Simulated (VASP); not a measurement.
# Te2Mo (P2_1/m) in VASP: notebook

Runs on Te2Mo. Level: PBEsol. Tasks: optical spectrum, density of states, electric field gradients, core levels.

Program: VASP 6.6.1. These are calculated values, not measurements. Logs are shortened: lines on timing, memory, paths and dates and some standing lists are left out, and cuts for length are marked.

### 1 The crystal as given

It takes space group P2_1/m (No. 11, monoclinic). The conventional cell has a = 6.330 Å, b = 3.469 Å, c = 13.860 Å, α = 90.00°, β = 93.92°, γ = 90.00°. Around Te (site symmetry m) lie 3 Mo at 2.79 to 2.81 Å. Around Te (site symmetry m) lie 3 Mo at 2.70 Å. Around Te (site symmetry m) lie 3 Mo at 2.79 to 2.82 Å. Around Te (site symmetry m) lie 3 Mo at 2.70 to 2.71 Å. Mo (site symmetry m) is surrounded by 6 Te at 2.70 to 2.82 Å and 2 Mo at 2.89 Å. Mo (site symmetry m) is surrounded by 6 Te at 2.70 to 2.81 Å and 2 Mo at 2.90 Å.

### 2 Optical spectrum, PBEsol

INCAR reads:

```
SYSTEM = Te2Mo
PREC = Accurate
ENCUT = 520
EDIFF = 1E-7
ISMEAR = 0
SIGMA = 0.02
LREAL = .False.
LASPH = .True.
NELM = 100
ALGO = Fast
ISIF = 2
LWAVE = .False.
LCHARG = .False.
GGA = PS
LOPTICS = .True.
NBANDS = 84
NEDOS = 1000
CSHIFT = 0.1
```

KPOINTS reads:

```
Automatic mesh
0
Gamma
  3 6 2
  0 0 0
```

POSCAR reads:

```
Te2Mo
1.0
    6.3300000000      0.0000000000      0.0000000000
    0.0000000000      3.4690000000      0.0000000000
   -0.9467947088      0.0000000000     13.8276237937
Te Mo
8 4
Direct
    0.9437000000      0.7500000000      0.6045000000
    0.0563000000      0.2500000000      0.3955000000
    0.9030000000      0.2500000000      0.8514000000
    0.0970000000      0.7500000000      0.1486000000
    0.4112000000      0.7500000000      0.8955000000
    0.5888000000      0.2500000000      0.1045000000
    0.4432000000      0.2500000000      0.6484000000
    0.5568000000      0.7500000000      0.3516000000
    0.8167000000      0.7500000000      0.9926000000
    0.1833000000      0.2500000000      0.0074000000
    0.6819000000      0.2500000000      0.4934000000
    0.3181000000      0.7500000000      0.5066000000
```

Potentials or basis: VASP PAW PBE potentials, release 64 (Te, Mo_sv).

Run with:

```sh
> cat potpaw_PBE.64/Te/POTCAR potpaw_PBE.64/Mo_sv/POTCAR > POTCAR
> mpirun -np 1 vasp_std > vasp.out
```

OUTCAR:

```text
SYSTEM = Te2Mo
   PREC = Accurate
   ENCUT = 520
   EDIFF = 1E-7
   ISMEAR = 0
   LREAL = .False.
   LASPH = .True.
   NELM = 100
   ISIF = 2
   GGA = PS

 ion  position               nearest neighbor table
   1  0.944  0.750  0.605-  11 2.79  11 2.79  12 2.81   2 3.49   2 3.49   7 3.62   7 3.62
   2  0.056  0.250  0.395-  12 2.79  12 2.79  11 2.81   1 3.49   1 3.49   8 3.62   8 3.62
   3  0.903  0.250  0.851-   9 2.70   9 2.70  10 2.70   5 3.65   5 3.65   5 3.67   5 3.67
   4  0.097  0.750  0.149-  10 2.70  10 2.70   9 2.70   6 3.65   6 3.65   6 3.67   6 3.67
   5  0.411  0.750  0.895-  10 2.79  10 2.79   9 2.82   6 3.50   6 3.50   3 3.65   3 3.65   3 3.67
                             3 3.67
   6  0.589  0.250  0.105-   9 2.79   9 2.79  10 2.82   5 3.50   5 3.50   4 3.65   4 3.65   4 3.67
                             4 3.67
   7  0.443  0.250  0.648-  12 2.70  12 2.70  11 2.71   1 3.62   1 3.62
   8  0.557  0.750  0.352-  11 2.70  11 2.70  12 2.71   2 3.62   2 3.62
   9  0.817  0.750  0.993-   3 2.70   3 2.70   4 2.70   6 2.79   6 2.79   5 2.82  10 2.89  10 2.89

  10  0.183  0.250  0.007-   4 2.70   4 2.70   3 2.70   5 2.79   5 2.79   6 2.82   9 2.89   9 2.89

  11  0.682  0.250  0.493-   8 2.70   8 2.70   7 2.71   1 2.79   1 2.79   2 2.81  12 2.90  12 2.90

  12  0.318  0.750  0.507-   7 2.70   7 2.70   8 2.71   2 2.79   2 2.79   1 2.81  11 2.90  11 2.90

  LATTYP: Found a simple monoclinic cell.
 ALAT       =     6.3300000000
 B/A-ratio  =     0.5480252765
 C/A-ratio  =     2.1895734597
 COS(beta)  =    -0.0683113066

  Lattice vectors:

 A1 = (   6.3300000000,   0.0000000000,   0.0000000000)
 A2 = (   0.0000000000,   3.4690000000,   0.0000000000)
 A3 = (  -0.9467947088,   0.0000000000,  13.8276237937)

Analysis of symmetry for initial positions (statically):
=====================================================================
 Subroutine PRICEL returns:
 Original cell was already a primitive cell.

 Routine SETGRP: Setting up the symmetry group for a
[... 1285 lines left out ...]
      5.40128      2.60175      8.35880         0.045920      0.000000     -0.085369
     -0.01808      0.86725      5.46883        -0.045920      0.000000      0.085369
      4.90989      0.86725     11.77284        -0.019828      0.000000      0.119121
      0.47332      2.60175      2.05478         0.019828      0.000000     -0.119121
      1.75504      2.60175     12.38264         0.001373      0.000000      0.169096
      3.62816      0.86725      1.44499        -0.001373     -0.000000     -0.169096
      2.19155      0.86725      8.96583        -0.012985      0.000000     -0.161468
      3.19165      2.60175      4.86179         0.012985     -0.000000      0.161468
      4.22992      2.60175     13.72530         0.208935      0.000000      0.062563
      1.15328      0.86725      0.10232        -0.208935      0.000000     -0.062563
      3.84928      0.86725      6.82255        -0.310492      0.000000     -0.023733
      1.53393      2.60175      7.00507         0.310492      0.000000      0.023733
 -----------------------------------------------------------------------------------
    total drift:                               -0.000000      0.000000     -0.000000

  FREE ENERGIE OF THE ION-ELECTRON SYSTEM (eV)
  ---------------------------------------------------
  free  energy   TOTEN  =       -78.5534388808 eV

  energy  without entropy=      -78.5525521013  energy(sigma->0) =      -78.55299549

 electrical conductivity sigma (Mega S m-1) (frequency dependency in vasprun.xml)
  --------------------------------------------------------------------------------------
       0.006       0.000      -0.000
       0.000       0.000       0.000
      -0.000       0.000       0.000

  frequency dependent IMAGINARY DIELECTRIC FUNCTION (independent particle, no local field effects) density-density
     E(ev)      X         Y         Z        XY        YZ        ZX
  --------------------------------------------------------------------------------------------------------------
     0.00000     0.00000     0.00000     0.00000     0.00000     0.00000     0.00000
     0.84109    10.34541    18.78944     9.65049     0.00000     0.00000    -1.50174
     1.68218    18.22252    11.98760     8.19565     0.00000     0.00000    -0.07701
     2.52327    21.83475    21.54261    10.75985     0.00000     0.00000    -0.07276
     3.36436    17.83404    18.36791    17.65736     0.00000     0.00000    -0.43937
     4.20545    14.23346    12.43377    16.71610     0.00000     0.00000     0.35918
[... 92 lines left out ...]
    82.42675     0.00013     0.00013     0.00013     0.00000     0.00000     0.00000
    83.26784     0.00012     0.00012     0.00012     0.00000     0.00000     0.00000

  frequency dependent      REAL DIELECTRIC FUNCTION (independent particle, no local field effects) density-density
     E(ev)        X           Y           Z          XY          YZ          ZX
  --------------------------------------------------------------------------------------------------------------
     0.00000   189.19643    56.92790   258.62404     0.00000     0.00000  -188.85801
     0.84109    18.57856     9.85280    10.19991     0.00000     0.00000     5.06014
     1.68218    18.07420    17.18113    16.52938     0.00000     0.00000     1.36400
     2.52327    12.27490    12.63062    12.44648     0.00000     0.00000     0.35493
     3.36436     3.46802    -1.87057     6.52524     0.00000     0.00000     0.97406
     4.20545    -4.54492    -3.57659     3.76971     0.00000     0.00000     0.21728
[... 92 lines left out ...]
    82.42675     0.95040     0.95046     0.95038     0.00000     0.00000     0.00051
    83.26784     0.95145     0.95151     0.95143     0.00000     0.00000     0.00050

  frequency dependent IMAGINARY DIELECTRIC FUNCTION (independent particle, no local field effects) current-current
     E(ev)      X         Y         Z        XY        YZ        ZX
  --------------------------------------------------------------------------------------------------------------
     0.00000   181.76608   117.03539   187.05636     0.00000     0.00000  -120.65404
     0.84109    14.38782    20.46954    11.83382     0.00000     0.00000    -0.24470
     1.68218    20.18872    13.90458    10.03408     0.00000     0.00000     0.08655
     2.52327    22.72081    22.44483    11.65025     0.00000     0.00000    -0.03590
     3.36436    17.96381    18.18062    17.97607     0.00000     0.00000    -0.38654
     4.20545    13.96055    12.20876    16.83549     0.00000     0.00000     0.36526
[... 92 lines left out ...]
    82.42675     0.00001     0.00001     0.00001     0.00000     0.00000     0.00000
    83.26784     0.00001     0.00001     0.00001     0.00000     0.00000     0.00000

  frequency dependent      REAL DIELECTRIC FUNCTION (independent particle, no local field effects) current-current
     E(ev)        X           Y           Z          XY          YZ          ZX
  --------------------------------------------------------------------------------------------------------------
     0.00000   -31.28776    30.53974   -65.64375     0.00000     0.00000    68.39678
     0.84109    19.22627     6.02896    12.16528     0.00000     0.00000     2.02229
     1.68218    16.57041    15.89993    16.56440     0.00000     0.00000     0.52143
     2.52327    10.86027    10.95133    12.05784     0.00000     0.00000     0.00743
     3.36436     2.58842    -2.91333     5.72424     0.00000     0.00000     0.78732
     4.20545    -5.11298    -4.14909     3.13241     0.00000     0.00000     0.06607
[... 92 lines left out ...]
    82.42675     0.95071     0.95053     0.95083     0.00000     0.00000     0.00016
    83.26784     0.95176     0.95158     0.95187     0.00000     0.00000     0.00016
```

Wall time 4.9 min (1 thread of AMD EPYC 9R45 (Zen 5), shared host); peak memory 0.76 GiB.

Results:

```yaml
Free_energy: -78.5534 eV
Pressure: -1.3 GPa
Largest_force: 0.311 eV/Å
Band_gap_on_the_k_mesh: none (metal or under the smearing width)
```

Forces on the atoms (eV/Å):
```
Te   0.046  0.000 -0.085
Te  -0.046  0.000  0.085
Te  -0.020  0.000  0.119
Te   0.020  0.000 -0.119
Te   0.001  0.000  0.169
Te  -0.001  0.000 -0.169
Te  -0.013  0.000 -0.161
Te   0.013  0.000  0.161
Mo   0.209  0.000  0.063
Mo  -0.209  0.000 -0.063
Mo  -0.310  0.000 -0.024
Mo   0.310  0.000  0.024
```

Dielectric function (mean over the directions given):
| energy (eV) | real part | imaginary part |
| --- | --- | --- |
| 0.25 | 6.29 | 38.34 |
| 0.76 | 13.01 | 16.47 |
| 1.26 | 15.50 | 10.25 |
| 1.77 | 16.29 | 13.76 |
| 2.27 | 15.16 | 15.31 |
| 2.78 | 10.87 | 19.01 |
| 3.28 | 3.56 | 18.60 |
| 3.78 | 1.29 | 16.14 |
| 4.29 | -1.65 | 14.10 |
| 4.79 | -3.64 | 10.86 |
| 5.30 | -4.23 | 7.95 |
| 5.80 | -2.34 | 5.91 |
| 6.31 | -1.36 | 6.04 |
| 6.81 | -2.27 | 6.01 |
| 7.32 | -1.55 | 4.87 |
| 7.82 | -1.48 | 5.95 |
| 8.33 | -2.78 | 5.44 |
| 8.83 | -2.89 | 4.29 |
| 9.34 | -3.15 | 3.48 |
| 9.84 | -3.38 | 2.56 |
| 10.35 | -2.98 | 1.86 |
| 10.85 | -2.63 | 1.35 |
| 11.35 | -2.28 | 0.96 |
| 11.86 | -1.90 | 0.78 |
| 12.36 | -1.60 | 0.54 |
| 12.87 | -1.35 | 0.43 |
| 13.37 | -1.19 | 0.30 |
| 13.88 | -0.94 | 0.21 |
| 14.38 | -0.77 | 0.13 |
| 14.89 | -0.58 | 0.09 |
| 15.39 | -0.46 | 0.07 |
| 15.90 | -0.32 | 0.04 |
| 16.40 | -0.21 | 0.03 |
| 16.91 | -0.11 | 0.03 |
| 17.41 | -0.03 | 0.03 |
| 17.92 | 0.04 | 0.02 |
| 18.42 | 0.11 | 0.02 |
| 18.92 | 0.17 | 0.02 |
| 19.43 | 0.22 | 0.02 |
| 19.93 | 0.27 | 0.01 |

Caveat: spectra need much finer meshes, so this one isn't converged; independent-particle spectra lack excitons; the intraband (Drude) part of a metal's response may be missing; the PAW data sets were made with another functional, which shifts forces and pressure a little.

### 3 Density of states, PBEsol

POSCAR is that of step 2.

INCAR.step1 reads:

```
SYSTEM = Te2Mo
  ALGO = Fast
  EDIFF = 1E-6
  ENCUT = 520
  GGA = PS
  ISIF = 2
  ISMEAR = 0
  LASPH = .True.
  LCHARG = .True.
  LMAXMIX = 4
  LREAL = .False.
  LWAVE = .False.
  NBANDS = 64
  NELM = 80
  PREC = Accurate
  SIGMA = 0.02
```

KPOINTS.step1 reads:

```
k-points
0
Gamma
  3 6 2
  0 0 0
```

INCAR.step2 reads:

```
SYSTEM = Te2Mo
  ALGO = Fast
  EDIFF = 1E-6
  ENCUT = 520
  GGA = PS
  ICHARG = 11
  ISIF = 2
  ISMEAR = -5
  LASPH = .True.
  LCHARG = .False.
  LMAXMIX = 4
  LORBIT = 10
  LREAL = .False.
  LWAVE = .False.
  NBANDS = 64
  NEDOS = 2001
  NELM = 80
  PREC = Accurate
  SIGMA = 0.02
```

KPOINTS.step2 reads:

```
k-points
0
Gamma
  5 9 3
  0 0 0
```

Potentials or basis: VASP PAW PBE potentials, release 64 (Te, Mo_sv).

Run with:

```sh
> cat potpaw_PBE.64/Te/POTCAR potpaw_PBE.64/Mo_sv/POTCAR > POTCAR
> cp INCAR.step1 INCAR
> cp KPOINTS.step1 KPOINTS
> mpirun -np 1 vasp_std > vasp.out
> cp INCAR.step2 INCAR
> cp KPOINTS.step2 KPOINTS
> mpirun -np 1 vasp_std > vasp.out
```

Wall time 8.8 min (1 thread of AMD EPYC 9R45 (Zen 5), shared host); peak memory 0.69 GiB.

Results (log left out):

| Quantity | Value |
| --- | --- |
| Valence electrons inside the program's atomic spheres | Te 3.38, 3.41; Mo 12.40, 12.42 |

Levels at points of the mesh, in eV from the Fermi level:
```
           k point  band 48  band 49  band 50  band 51  band 52  band 53  band 54  band 55  band 56  band 57
(0.00, 0.00, 0.00)    -0.52    -0.45    -0.14     0.08     0.10     0.40     0.65     0.89     0.99     1.07
```

States per cell in windows of 0.5 eV (zero at the Fermi level; states under -8 eV left out):
```tsv
from (eV)	total	Mo11_d	Mo12_d	Mo9_d	Mo10_d	Te7_p	Te8_p
-8.0	0.00	0.00	0.00	0.00	0.00	0.00	0.00
-7.5	0.00	0.00	0.00	0.00	0.00	0.00	0.00
-7.0	0.00	0.00	0.00	0.00	0.00	0.00	0.00
-6.5	0.00	0.00	0.00	0.00	0.00	0.00	0.00
-6.0	2.19	0.06	0.06	0.05	0.05	0.09	0.09
-5.5	4.04	0.14	0.14	0.13	0.13	0.16	0.16
-5.0	5.89	0.21	0.21	0.21	0.21	0.22	0.22
-4.5	3.05	0.14	0.14	0.13	0.13	0.12	0.12
-4.0	5.16	0.27	0.27	0.27	0.27	0.21	0.21
-3.5	5.55	0.33	0.33	0.32	0.32	0.24	0.24
-3.0	5.60	0.43	0.43	0.43	0.43	0.21	0.21
-2.5	6.28	0.53	0.53	0.52	0.52	0.24	0.24
-2.0	7.04	0.65	0.65	0.64	0.64	0.22	0.22
-1.5	6.32	0.64	0.64	0.64	0.64	0.14	0.14
-1.0	3.80	0.37	0.37	0.42	0.42	0.09	0.09
-0.5	1.87	0.16	0.16	0.16	0.16	0.04	0.04
0.0	2.58	0.32	0.32	0.32	0.32	0.05	0.05
0.5	4.39	0.70	0.70	0.62	0.62	0.07	0.07
1.0	4.89	0.74	0.74	0.72	0.72	0.10	0.10
1.5	5.62	0.69	0.69	0.78	0.78	0.11	0.11
2.0	5.42	0.62	0.62	0.65	0.65	0.15	0.15
2.5	1.50	0.15	0.15	0.15	0.15	0.05	0.05
3.0	0.24	0.02	0.02	0.02	0.02	0.01	0.01
3.5	0.00	0.00	0.00	0.00	0.00	0.00	0.00
4.0	0.00	0.00	0.00	0.00	0.00	0.00	0.00
4.5	0.00	0.00	0.00	0.00	0.00	0.00	0.00
5.0	0.00	0.00	0.00	0.00	0.00	0.00	0.00
5.5	0.00	0.00	0.00	0.00	0.00	0.00	0.00
```

Caveat: the PAW data sets were made with another functional, which shifts forces and pressure a little; tetrahedron occupations give inexact forces and stress in metals. The run has no spin-orbit coupling, so splittings on Te are missing.

(Continued in part 2 of 2.)
